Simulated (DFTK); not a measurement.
# TaC (Fm-3m) in DFTK: reference runs

Aim: a first look at TaC with PBE, on the cell as given and on a disturbed one.

Program: DFTK 0.8.2. These are calculated values, not measurements. Logs are shortened: lines on timing, memory, paths and dates and some standing lists are left out, and cuts for length are marked.

## 1. The crystal as given

It takes space group Fm-3m (No. 225, cubic). The conventional cell has a = 4.446 Å, b = 4.446 Å, c = 4.446 Å, α = 90.00°, β = 90.00°, γ = 90.00°. Ta (site symmetry m-3m) is surrounded by 6 C at 2.22 Å. C (site symmetry m-3m) has 6 Ta at 2.22 Å as nearest neighbours.

## 2. Single point, PBE

run.jl reads:

```julia
using DFTK
using PseudoPotentialData
using Unitful, UnitfulAtomic
using LinearAlgebra, Printf
include("save.jl")
disable_threading()

# lattice vectors are the columns
lattice = austrip(1u"Å") * [           0.0          2.223          2.223;
                    2.223            0.0          2.223;
                    2.223          2.223            0.0]
symbols   = [:Ta, :C]
positions = [[0.0, 0.0, 0.0],
             [0.5, 0.5, 0.5]]
pseudopotentials = PseudoFamily("dojo.nc.sr.pbe.v0_4_1.standard.upf")
elements = Dict(s => ElementPsp(s, pseudopotentials) for s in unique(symbols))
atoms    = [elements[s] for s in symbols]

build_model(lattice, positions; symmetries=true) =
    model_DFT(lattice, atoms, positions;
              functionals=PBE(),
              temperature=austrip(0.05u"eV"),
              smearing=Smearing.FermiDirac(),
              symmetries)
Ecut  = 41.0  # hartree
kgrid = [10, 10, 10]
tol   = 1e-6
to_GPa = ustrip(uconvert(u"GPa", 1u"hartree/bohr^3"))

model = build_model(lattice, positions)
basis = PlaneWaveBasis(model; Ecut, kgrid)
display(basis)
scfres = self_consistent_field(basis;
                               tol,
                               nbandsalg=AdaptiveBands(model; n_bands_converge=13))
display(scfres.energies)
@printf "Fermi level: %.6f eV\n" ustrip(auconvert(u"eV", something(scfres.εF, NaN)))
forces = compute_forces_cart(scfres)
println("Forces (eV/Å)")
for (s, f) in zip(symbols, forces)
    @printf "%-3s %12.6f %12.6f %12.6f\n" s ustrip.(auconvert.(u"eV/Å", f))...
end
stress = compute_stresses_cart(scfres)
println("Stress (GPa)")
display(round.(stress * to_GPa; digits=4))
println("Levels at the first k-point (eV): ", round.(ustrip.(auconvert.(u"eV", scfres.eigenvalues[1][1:scfres.n_bands_converge])); digits=4))
save_scf!(scfres; forces, stress)
```

Potentials or basis: dojo.nc.sr.pbe.v0_4_1.standard.upf (PBE).

The run is started by

```bash
> julia --threads=1 run.jl  # save.jl only writes the numbers to a file and isn't shown; printed stress counts tension as positive; times include loading and compiling
```

Output:

```text
PlaneWaveBasis discretization:

    Ecut                 : 41.0 Ha
    fft_size             : (40, 40, 40), 64000 total points
    kgrid                : MonkhorstPack([10, 10, 10])
    num.   red. kpoints  : 1000
    num. irred. kpoints  : 47

    Discretized Model(gga_x_pbe+gga_c_pbe, 3D):
        lattice (in Bohr)    : [0         , 4.20086   , 4.20086   ]
                               [4.20086   , 0         , 4.20086   ]
                               [4.20086   , 4.20086   , 0         ]
        unit cell volume     : 148.27 Bohr³

        atoms                : CTa
        pseudopot. family    : PseudoFamily("dojo.nc.sr.pbe.v0_4_1.standard.upf")

        num. electrons       : 17
        spin polarization    : none
        temperature          : 0.0018375 Ha
        smearing             : DFTK.Smearing.FermiDirac()

        terms                : Kinetic()
                               AtomicLocal()
                               AtomicNonlocal()
                               Ewald(nothing)
                               PspCorrection()
                               Hartree()
                               Xc(gga_x_pbe, gga_c_pbe)
                               Entropy()
n     Energy            log10(ΔE)   log10(Δρ)   Diag   Δtime
---   ---------------   ---------   ---------   ----   ------
  1   -71.00530621723                   -0.54    4.7    5.33s
  2   -71.16991123472       -0.78       -1.24    2.4    3.50s
  3   -71.17129969964       -2.86       -1.61    2.2    3.10s
  4   -71.17142743582       -3.89       -2.47    1.2    2.06s
  5   -71.17145076572       -4.63       -3.16    3.0    3.34s
  6   -71.17145105419       -6.54       -3.72    2.3    3.15s
  7   -71.17145110652       -7.28       -4.37    2.2    2.94s
  8   -71.17145110566   +   -9.06       -4.95    2.2    3.16s
  9   -71.17145110586       -9.69       -5.44    2.1    3.02s
 10   -71.17145110588      -10.75       -6.36    2.1    3.01s
Energy breakdown (in Ha):
    Kinetic             21.2722537
    AtomicLocal         -32.8263976
    AtomicNonlocal      4.4330287
    Ewald               -57.2222970
    PspCorrection       2.9810621
    Hartree             7.1871783
    Xc                  -16.9961877
    Entropy             -0.0000916

    total               -71.171451105882
Fermi level: 15.205552 eV
Forces (eV/Å)
Ta     -0.000000    -0.000000    -0.000000
C      -0.000000    -0.000000    -0.000000
Stress (GPa)
3×3 StaticArraysCore.SMatrix{3, 3, Float64, 9} with indices SOneTo(3)×SOneTo(3):
 -6.4072  -0.0     -0.0
 -0.0     -6.4072   0.0
 -0.0      0.0     -6.4072
Levels at the first k-point (eV): [-53.5414, -19.7801, -19.7801, -19.7801, 0.3976, 13.92, 13.92, 13.92, 14.7271, 14.7271, 14.7271, 15.931, 15.931]
```

Wall time 86 s (1 thread of AMD EPYC 9R14 (Zen 4), shared host); peak memory 1.7 GiB.

What came out:

```yaml
Free_energy: -1936.6738 eV
Pressure: 6.4 GPa
Band_gap_on_the_k_mesh: none (metal or under the smearing width)
```

The run has no spin-orbit coupling, so splittings on Ta are missing.

## 3. Single point, PBE (atoms moved at random, drawn with an rms of 0.05 Å)

run.jl, as its differences from that of step 2:

```diff
@@ -12,4 +12,4 @@
 symbols   = [:Ta, :C]
-positions = [[0.0, 0.0, 0.0],
-             [0.5, 0.5, 0.5]]
+positions = [[0.010384, -0.011135, -0.016686],
+             [0.494763, 0.495465, 0.506553]]
 pseudopotentials = PseudoFamily("dojo.nc.sr.pbe.v0_4_1.standard.upf")
```

Potentials or basis: dojo.nc.sr.pbe.v0_4_1.standard.upf (PBE).

The run is started by

```bash
> julia --threads=1 run.jl  # save.jl only writes the numbers to a file and isn't shown; printed stress counts tension as positive; times include loading and compiling
```

Output:

```text
PlaneWaveBasis discretization:

    Ecut                 : 41.0 Ha
    fft_size             : (40, 40, 40), 64000 total points
    kgrid                : MonkhorstPack([10, 10, 10])
    num.   red. kpoints  : 1000
    num. irred. kpoints  : 1000

    Discretized Model(gga_x_pbe+gga_c_pbe, 3D):
        lattice (in Bohr)    : [0         , 4.20086   , 4.20086   ]
                               [4.20086   , 0         , 4.20086   ]
                               [4.20086   , 4.20086   , 0         ]
        unit cell volume     : 148.27 Bohr³

        atoms                : CTa
        pseudopot. family    : PseudoFamily("dojo.nc.sr.pbe.v0_4_1.standard.upf")

        num. electrons       : 17
        spin polarization    : none
        temperature          : 0.0018375 Ha
        smearing             : DFTK.Smearing.FermiDirac()

        terms                : Kinetic()
                               AtomicLocal()
                               AtomicNonlocal()
                               Ewald(nothing)
                               PspCorrection()
                               Hartree()
                               Xc(gga_x_pbe, gga_c_pbe)
                               Entropy()
n     Energy            log10(ΔE)   log10(Δρ)   Diag   Δtime
---   ---------------   ---------   ---------   ----   ------
  1   -71.00402887629                   -0.54    4.0    74.9s
  2   -71.16868407504       -0.78       -1.24    2.4    56.7s
  3   -71.17007284907       -2.86       -1.62    2.1    51.8s
  4   -71.17019568184       -3.91       -2.49    1.2    41.7s
  5   -71.17021643636       -4.68       -3.16    3.1    60.1s
  6   -71.17021671433       -6.56       -3.73    2.4    54.3s
  7   -71.17021675939       -7.35       -4.36    2.3    48.9s
  8   -71.17021676088       -8.83       -4.98    2.3    55.2s
  9   -71.17021676107       -9.72       -5.57    2.2    50.8s
 10   -71.17021676107      -11.07       -6.40    2.4    55.4s
Energy breakdown (in Ha):
    Kinetic             21.2795372
    AtomicLocal         -32.8571539
    AtomicNonlocal      4.4331258
    Ewald               -57.2089312
    PspCorrection       2.9810621
    Hartree             7.2000251
    Xc                  -16.9977918
    Entropy             -0.0000901

    total               -71.170216761074
Fermi level: 15.194448 eV
Forces (eV/Å)
Ta      0.886055     0.218578    -0.259010
C      -0.886046    -0.218577     0.259008
Stress (GPa)
3×3 StaticArraysCore.SMatrix{3, 3, Float64, 9} with indices SOneTo(3)×SOneTo(3):
 -8.6919   0.0047  -0.0062
  0.0047  -6.394    0.003
 -0.0062   0.003   -6.4585
Levels at the first k-point (eV): [-53.5357, -19.7818, -19.7747, -19.7745, 0.3997, 13.6575, 13.6998, 13.9166, 14.4449, 14.9161, 15.0101, 15.9851, 16.2586]
```

It took 22 min on 1 thread of AMD EPYC 9R14 (Zen 4), shared host; peak memory 7.9 GiB.

What came out:

| Quantity | Value |
| --- | --- |
| Free energy | -1936.6403 eV |
| Pressure | 7.2 GPa |
| Largest force | 0.949 eV/Å |
| Band gap on the k mesh | none (metal or under the smearing width) |

Forces in eV/Å, atoms in the order of the input:
```
Ta   0.886  0.219 -0.259
C   -0.886 -0.219  0.259
```

Stress tensor (GPa, compression positive):
```
8.69 0.00 0.01
0.00 6.39 0.00
0.01 0.00 6.46
```

Spin-orbit coupling is left out, which matters for the levels of Ta.
